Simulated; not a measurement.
**Relaxation of CoTe₂₇Mo₁₄**

Level of theory: DFT PBE+D3(BJ), scalar-relativistic, plane waves, PAW. Run with 420 eV cutoff, 2×2×2 k-mesh, Gaussian smearing of 0.01 eV, collinear spin.

What was changed: Co on a Te site (Wyckoff letter d), charge +0, atoms relaxed at the host's cell.

Spin-orbit coupling is left out, which matters for the bands and energies of heavy elements.

In a supercell of 42 atoms the defect feels its periodic images, and the cell reads as a metal on the mesh, so a level in the gap can't be told from a carrier in the bands.

Command:

```bash
dft run input.yaml --threads 4 --pin off --max-ram 10240MiB --backend cpu --events-out ev --progress --plain --runs-dir out
```

Input:

```yaml
crystal:
  lattice:
    - [1.7484856996, -9.085398204, 0.0]
    - [6.9939427984, 6.056932136, 0.0]
    - [0.0, 0.0, 13.7021675325]
  atoms:
    - { symbol: Co, position: [0.6666666667, 0.3333333333, 0.1173720661], spin: 3.0 }
    - { symbol: Te, position: [0.2380952381, 0.1904761905, 0.1173720661] }
    - { symbol: Te, position: [0.8095238095, 0.0476190476, 0.1173720661] }
    - { symbol: Te, position: [0.5238095238, 0.619047619, 0.1173720661] }
    - { symbol: Te, position: [0.0952380952, 0.4761904762, 0.1173720661] }
    - { symbol: Te, position: [0.380952381, 0.9047619048, 0.1173720661] }
    - { symbol: Te, position: [0.9523809524, 0.7619047619, 0.1173720661] }
    - { symbol: Te, position: [0.9047619048, 0.5238095238, 0.6174164537] }
    - { symbol: Te, position: [0.4761904762, 0.380952381, 0.6174164537] }
    - { symbol: Te, position: [0.0476190476, 0.2380952381, 0.6174164537] }
    - { symbol: Te, position: [0.7619047619, 0.8095238095, 0.6174164537] }
    - { symbol: Te, position: [0.3333333333, 0.6666666667, 0.6174164537] }
    - { symbol: Te, position: [0.619047619, 0.0952380952, 0.6174164537] }
    - { symbol: Te, position: [0.1904761905, 0.9523809524, 0.6174164537] }
    - { symbol: Te, position: [0.9047619048, 0.5238095238, 0.8826279339] }
    - { symbol: Te, position: [0.4761904762, 0.380952381, 0.8826279339] }
    - { symbol: Te, position: [0.0476190476, 0.2380952381, 0.8826279339] }
    - { symbol: Te, position: [0.7619047619, 0.8095238095, 0.8826279339] }
    - { symbol: Te, position: [0.3333333333, 0.6666666667, 0.8826279339] }
    - { symbol: Te, position: [0.619047619, 0.0952380952, 0.8826279339] }
    - { symbol: Te, position: [0.1904761905, 0.9523809524, 0.8826279339] }
    - { symbol: Te, position: [0.6666666667, 0.3333333333, 0.3825835463] }
    - { symbol: Te, position: [0.2380952381, 0.1904761905, 0.3825835463] }
    - { symbol: Te, position: [0.8095238095, 0.0476190476, 0.3825835463] }
    - { symbol: Te, position: [0.5238095238, 0.619047619, 0.3825835463] }
    - { symbol: Te, position: [0.0952380952, 0.4761904762, 0.3825835463] }
    - { symbol: Te, position: [0.380952381, 0.9047619048, 0.3825835463] }
    - { symbol: Te, position: [0.9523809524, 0.7619047619, 0.3825835463] }
    - { symbol: Mo, position: [0.6666666667, 0.3333333333, 0.7500222449] }
    - { symbol: Mo, position: [0.2380952381, 0.1904761905, 0.7500222449] }
    - { symbol: Mo, position: [0.8095238095, 0.0476190476, 0.7500222449] }
    - { symbol: Mo, position: [0.5238095238, 0.619047619, 0.7500222449] }
    - { symbol: Mo, position: [0.0952380952, 0.4761904762, 0.7500222449] }
    - { symbol: Mo, position: [0.380952381, 0.9047619048, 0.7500222449] }
    - { symbol: Mo, position: [0.9523809524, 0.7619047619, 0.7500222449] }
    - { symbol: Mo, position: [0.9047619048, 0.5238095238, 0.2499777551] }
    - { symbol: Mo, position: [0.4761904762, 0.380952381, 0.2499777551] }
    - { symbol: Mo, position: [0.0476190476, 0.2380952381, 0.2499777551] }
    - { symbol: Mo, position: [0.7619047619, 0.8095238095, 0.2499777551] }
    - { symbol: Mo, position: [0.3333333333, 0.6666666667, 0.2499777551] }
    - { symbol: Mo, position: [0.619047619, 0.0952380952, 0.2499777551] }
    - { symbol: Mo, position: [0.1904761905, 0.9523809524, 0.2499777551] }
  host:
    lattice:
      - [3.4969713992, 0.0, 0.0]
      - [-1.7484856996, 3.028466068, 0.0]
      - [0.0, 0.0, 13.7021675325]
    atoms:
      - { symbol: Te, position: [0.3333333333, 0.6666666667, 0.1173720661] }
      - { symbol: Te, position: [0.6666666667, 0.3333333333, 0.6174164537] }
      - { symbol: Te, position: [0.6666666667, 0.3333333333, 0.8826279339] }
      - { symbol: Te, position: [0.3333333333, 0.6666666667, 0.3825835463] }
      - { symbol: Mo, position: [0.3333333333, 0.6666666667, 0.7500222449] }
      - { symbol: Mo, position: [0.6666666667, 0.3333333333, 0.2499777551] }
basis:
  ecutwfc: 420
  xc_grid: 2
kpoints:
  mp_grid: { grid: [2, 2, 2], shift: [0.0, 0.0, 0.0] }
hamiltonian:
  xc: pbe
  dispersion: d3bj
scf:
  occupations: { method: gaussian, width: 0.01 }
output:
  forces: true
  stress: false
  eigenvalues: true
  populations: true
  charged_corrections:
    defect_position: [0.66666667, 0.33333333, 0.11737207]
    epsilon: [[22.4657, 0.0, 0.0], [0.0, 22.4657, 0.0], [0.0, 0.0, 13.2062]]
  write_density: true
  write_potential: true
  elf: true
  volumetric_format: npy
magnetization:
  spin_polarized: true
relax:
  adjacent_minimum: "off"
  f_tol: 0.025
  max_steps: 45
```

F is the free energy.

At step 2 the energy rises: a step can overshoot before the optimiser corrects it.

Steps:

```
step F − F(1) (eV) largest force component (eV/Å)
   1         0.0000                           1.213
   2         0.1340                           1.104
   3        -0.2121                           0.947
   4        -0.3312                           0.533
   5        -0.3668                           0.098
   6        -0.3712                           0.015
```

Relaxed structure:

```cif
data_structure
_symmetry_space_group_name_H-M 'P 1'
_symmetry_Int_Tables_number 1
_cell_length_a 9.2521
_cell_length_b 9.2521
_cell_length_c 13.7022
_cell_angle_alpha 90.000
_cell_angle_beta 90.000
_cell_angle_gamma 120.000
_cell_volume 1015.79
loop_
_atom_site_label
_atom_site_type_symbol
_atom_site_fract_x
_atom_site_fract_y
_atom_site_fract_z
_atom_site_occupancy
Co1 Co 0.66667 0.33333 0.14081 1
Te1 Te 0.24348 0.19216 0.11559 1
Te2 Te 0.80784 0.05132 0.11559 1
Te3 Te 0.52527 0.61308 0.11517 1
Te4 Te 0.08781 0.47473 0.11517 1
Te5 Te 0.38692 0.91219 0.11517 1
Te6 Te 0.94868 0.75652 0.11559 1
Te7 Te 0.90588 0.52483 0.61713 1
Te8 Te 0.47517 0.38106 0.61713 1
Te9 Te 0.04768 0.23811 0.61816 1
Te10 Te 0.76189 0.80957 0.61816 1
Te11 Te 0.33333 0.66667 0.61823 1
Te12 Te 0.61894 0.09412 0.61713 1
Te13 Te 0.19043 0.95232 0.61816 1
Te14 Te 0.90193 0.52167 0.88302 1
Te15 Te 0.47833 0.38026 0.88302 1
Te16 Te 0.04776 0.23832 0.88320 1
Te17 Te 0.76168 0.80943 0.88320 1
Te18 Te 0.33333 0.66667 0.88293 1
Te19 Te 0.61974 0.09807 0.88302 1
Te20 Te 0.19057 0.95224 0.88320 1
Te21 Te 0.66667 0.33333 0.38572 1
Te22 Te 0.23801 0.19204 0.38093 1
Te23 Te 0.80796 0.04597 0.38093 1
Te24 Te 0.52272 0.61812 0.38053 1
Te25 Te 0.09540 0.47728 0.38053 1
Te26 Te 0.38188 0.90460 0.38053 1
Te27 Te 0.95403 0.76199 0.38093 1
Mo1 Mo 0.66667 0.33333 0.74839 1
Mo2 Mo 0.23855 0.19068 0.75084 1
Mo3 Mo 0.80932 0.04786 0.75084 1
Mo4 Mo 0.52384 0.61831 0.75073 1
Mo5 Mo 0.09446 0.47616 0.75073 1
Mo6 Mo 0.38169 0.90554 0.75073 1
Mo7 Mo 0.95214 0.76145 0.75084 1
Mo8 Mo 0.89847 0.51935 0.24963 1
Mo9 Mo 0.48065 0.37912 0.24963 1
Mo10 Mo 0.04622 0.23819 0.24740 1
Mo11 Mo 0.76181 0.80803 0.24740 1
Mo12 Mo 0.33333 0.66667 0.24690 1
Mo13 Mo 0.62088 0.10153 0.24963 1
Mo14 Mo 0.19197 0.95378 0.24740 1
```

The run converged. It took 8.3 min on 4 threads of Intel(R) Xeon(R) 6975P-C (Granite Rapids), with other jobs on the host, peak memory 7.2 GiB.